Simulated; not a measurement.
# MoRh3, a database entry at a rescaled volume

```
Mo Rh
1.0
     2.75622    4.77391    0.00000
    -2.75622    4.77391    0.00000
     0.00000    0.00000    4.39500
Mo Rh
2 6
Direct
  0.33330 0.33340 0.25000
  0.66660 0.66670 0.75000
  0.83300 0.83300 0.25000
  0.16700 0.66600 0.75000
  0.33400 0.83300 0.25000
  0.16700 0.16700 0.75000
  0.83300 0.33400 0.25000
  0.66600 0.16700 0.75000
```

Level: r2SCAN, no spin polarisation; 500 eV; 7×7×8 Γ-centred mesh; fermi-dirac occupations (width 0.1 eV); the program, fixed geometry.

**Charges.** Bader charges in e: Mo +1.02, Rh -0.34. In the mean Mo gives up most and Rh takes most.
**Electronic structure.** It is a metal, with about 6.4 states/eV a cell as the mean within 0.25 eV of the Fermi level, mostly Rh d (76 %) and Mo d (19 %).
**Forces.** Nearly at rest: the largest force is 0.003 eV/Å.
**Stress.** The pressure is -8.7 GPa (compression positive), so with the atoms held at these fractions the cell would first shrink. The principal stresses -9.7, -8.1, -8.1 GPa differ, so its shape would change too.
**Formation energy.** -0.25 eV an atom against the elements' usual phases (free molecules for gases, crystals otherwise, with no correction for O₂ or N₂), so it is bound against them; other compounds may still compete. Relaxing would lower it.
**Contacts.** Mo–Rh at 2.71 Å: least valence density 0.38 e/Å³ and ELF 0.30 there. Rh–Rh at 2.71 Å: least valence density 0.36 e/Å³ and ELF 0.27 there. These are pseudo-fields; inside the PAW spheres they differ from the all-electron ones.

Origin: a database entry at a rescaled volume.

Run time: the run behind this (8 atoms in its input) took 1.8 min on one thread (processor not recorded). The program was a development build.
